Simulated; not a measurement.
Ge:

```
CELL_PARAMETERS angstrom
-2.49590 2.65086 1.43695
2.49590 -2.65086 1.43695
2.49590 2.65086 -1.43695
ATOMIC_POSITIONS crystal
Ge 0.31406 0.06406 0.25000
Ge 0.68594 0.93594 0.75000
```

This isn't the form of Ge at room conditions, which is diamond.

Base run:

- Program: an electronic-structure code
- Functional: r2SCAN
- Potentials or basis: all-electron LAPW, scalar-relativistic
- Cutoff: 252 eV (chosen from the basis error)
- Basis error allowed: 0.001 eV/atom
- k mesh: 11 × 11 × 11
- Occupations: fermi-dirac, width 0.05 eV
- Spin: no spin polarisation

Its results: pressure -1.4 GPa; largest force 0.095 eV/Å.

Task: The run is repeated on the same cell with these changes: functional from r2SCAN to PBEsol. What comes out?

Result: Pressure -2.5 GPa; largest force 0.059 eV/Å.

Timing: of two timed runs behind this (inputs of 2 atoms), the shorter needed 49 s of wall time and the longer 56 s, on one thread of Arm Neoverse V1. The hosts were shared, and the program was a development build.
